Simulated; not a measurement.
# BaFeO3: single point with PBE

BaFeO3:

```
Ba Fe O
1.0
     4.02000    0.00000    0.00000
     0.00000    4.02000    0.00000
     0.00000    0.00000    4.02000
Ba Fe O
1 1 3
Direct
  0.00000 0.00000 0.00000
  0.50000 0.50000 0.50000
  0.50000 0.00000 0.50000
  0.00000 0.50000 0.50000
  0.50000 0.50000 0.00000
```

```
Program             : unnamed code
Task                : single point
Functional          : PBE
Potentials or basis : built-in PAW
Cutoff              : 420 eV (not typed: the program's choice for these potentials)
k mesh              : 7 × 7 × 7
Occupations         : gaussian, width 0.011 eV
Spin                : collinear spin, ferromagnetic start
Starting moments    : [0.0, 3.0, 0.0, 0.0, 0.0] μB
```

```json
{
  "Pressure": "-5.9 GPa",
  "Band gap on the k mesh": "none (metal or under the smearing width)",
  "Net moment": "3.88 μB per cell",
  "Absolute moment": "3.94 μB per cell",
  "Site moments": "Ba +0.01; Fe +3.02; O +0.18 μB"
}
```

Levels at points of the mesh, in eV from the Fermi level:
Spin up:
```
           k point  band 20  band 21  band 22  band 23  band 24  band 25  band 26  band 27  band 28  band 29
(0.00, 0.00, 0.00)    -1.79    -1.79    -1.79    -0.89    -0.89    -0.89     4.79     4.79     6.01     7.74
```
Spin down:
```
           k point  band 16  band 17  band 18  band 19  band 20  band 21  band 22  band 23  band 24  band 25
(0.00, 0.00, 0.00)    -1.39    -1.39    -0.57    -0.57    -0.57    -0.36    -0.36    -0.36     0.45     0.45
```

Wall time 4.5 s on 2 threads of Intel(R) Xeon(R) Platinum 8175M CPU @ 2.50GHz (Skylake/Cascade Lake), with other jobs on the host, peak memory 0.42 GiB.

Caveat: the pressure holds a Pulay correction of +0.6 GPa for the finite cutoff; a cell with one magnetic atom can't hold antiferromagnetic order, which such compounds often take; semilocal functionals often make such compounds metallic where correlation or magnetic order opens a gap, which also shifts bond lengths. The run has no spin-orbit coupling, so splittings on Ba are missing.
